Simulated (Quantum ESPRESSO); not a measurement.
## YVO4 under changes of volume

One of the cells (13.170 Å³/atom); the others are scaled copies at fixed shape and fractional positions:

```
Y V O
1.0
    -3.55000    3.55000    3.13500
     3.55000   -3.55000    3.13500
     3.55000    3.55000   -3.13500
Y V O
2 2 8
Direct
  0.75000 0.25000 0.50000
  0.00000 0.00000 0.00000
  0.25000 0.75000 0.50000
  0.50000 0.50000 0.00000
  0.65000 0.84000 0.19000
  0.59000 0.90000 0.69000
  0.65000 0.46000 0.81000
  0.21000 0.90000 0.31000
  0.10000 0.79000 0.69000
  0.16000 0.35000 0.81000
  0.10000 0.41000 0.31000
  0.54000 0.35000 0.19000
```

```yaml
Program: Quantum ESPRESSO 7.5
Functional: PBEsol
Potentials_or_basis: GBRV 1.5 PBEsol
Cutoff: 612 eV
Density_cutoff: 4898 eV
k_mesh: 3 × 3 × 3
Occupations: fermi-dirac, width 0.05 eV
Spin: collinear spin, ferromagnetic start
Starting_moments: "[0.0, 0.0, 2.0, 2.0, 0.0, 0.0, 0.0, 0.0, 0.0, 0.0, 0.0, 0.0] μB"
```

| volume (Å³/atom) | energy over the lowest point (meV/atom) | pressure (GPa) | gap on the mesh (eV) |
| --- | --- | --- | --- |
| 12.379 | 92.55 | 22.7 | 3.33 |
| 12.643 | 59.21 | 17.5 | 3.27 |
| 12.906 | 34.03 | 12.8 | 3.21 |
| 13.170 | ? | ? | ? |
| 13.433 | 5.11 | 4.7 | 3.09 |
| 13.696 | 0.00 | 1.2 | 3.04 |
| 13.960 | 0.41 | -1.9 | 2.98 |

Problem. What does the run at 13.170 Å³/atom give?

Solution. Energy over the lowest point 16.21 meV/atom; pressure 8.6 GPa; gap on the mesh 3.15 eV.

Worked out: A Birch-Murnaghan fit of order 3 (a polynomial in V^(-2/3)) to the other rows has its minimum at 13.81 Å³/atom with B0 = V·E''(V) = 168 GPa and B' = 4.1 at fixed shape and positions, which overstates the stiffness. It gives 16.21 meV/atom at 13.170 Å³/atom, against the run's 16.21, and -dE/dV = 8.7 GPa, against 8.6. A straight line through the other rows of the gap, of slope -2.91 eV per unit of ln V (its deformation potential), gives 3.15 eV, against the run's 3.15.

Energies are extrapolated to zero smearing.

Caveats: all runs use coarse meshes.

Spin-orbit coupling on Y is left out.

Cost: 7 timed runs behind this (PBEsol single point; inputs of 12 atoms) took 54 to 68 s of wall time each (median 60 s), on 2 MPI ranks of AMD EPYC 9R45 (Zen 5). Launch command: `OMP_NUM_THREADS=1 mpirun -n 2 pw.x -nk 2 -in pw.in > pw.out`. The hosts were shared, so the times are rough.
